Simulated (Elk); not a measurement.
# A series in volume per atom on Mg

Results calculated with Elk 11.2.3 patched, not measured. All-electron APW+lo DFT of a crystal at fixed atoms; charges and moments inside the muffin-tin spheres and between them, moments signed along the start.

Cell of the first row (space group Fm-3m, No. 225):
```
Mg
1.0
      0.0000     2.1984     2.1984
      2.1984     0.0000     2.1984
      2.1984     2.1984     0.0000
Mg
1
Direct
  0.00000 0.00000 0.00000
```

Settings of every row: method all-electron APW+lo; functional PBE; relativity scalar; k mesh 11x11x11; filling fermi-dirac; smearing width 0.0816 eV; radius times cutoff 8; density cutoff 16 1/bohr; wave l max 10; potential l max 7; inner l max 3; radial mesh scale 2; empty states per atom 8; radial step 4; loop limit 120; point nuclei yes; added local orbitals Mg d.

Atom:
| element | start moment (sign of the seed field) | sphere radius (Å) |
| --- | --- | --- |
| Mg | 0 | 1.1642 |

Limits: the cell comes from a prototype or a list of computed structures and needn't be the stable phase.

| row | volume per atom (Å³) | interstitial charge (electrons) |
| --- | --- | --- |
| 1 | 21.251 | 1.497453 |
| 2 | 21.703 | 1.506221 |
| 3 | 22.155 | 1.514481 |
| 4 | 22.381 | 1.518434 |
| 5 | 22.607 | 1.522271 |
| 6 | 22.833 | ? |
| 7 | 23.059 | 1.529623 |
| 8 | 23.512 | 1.536563 |
| 9 | 23.964 | 1.54312 |

Question: what interstitial charge should row 6 give?

Worked fit of interstitial charge. Take t = volume per atom − 23, in Å³. The shown rows have t = -1.749, -1.297, -0.845, -0.619, -0.393, 0.059, 0.512, 0.964. Least squares give interstitial charge = 1.5287145 + 0.0159561 × t − 0.00108659 × t² electrons; a straight line predicts inner rows, each left out in turn, worse (root mean square 0.00064 against 3.4e-05 electrons). The rows lie off it by -0.000030, 0.000029, 0.000025, 0.000013, -0.000005, -0.000029, -0.000036, 0.000034 (root mean square 2.7e-05 electrons), a smooth pattern that one more power would take up: the form is only approximate. The withheld row has t = -0.167, so the fit gives 1.5287145 + 0.0159561 × (-0.167) − 0.00108659 × (-0.167)² = 1.526020 electrons.

The calculation gave 1.526001 electrons. The fit lies 0.000019 electrons (0.042 % of the column's range) above it; its largest miss of a shown row is 0.000036 electrons.

Time and hardware: 9 timed runs behind this needed 5 to 7.3 s of wall time each (median 5.3 s), on one thread of Arm Neoverse V2 or Intel Xeon 6975P-C (Granite Rapids). Launch command: `OMP_NUM_THREADS=1 elk`. The hosts were shared with other jobs.
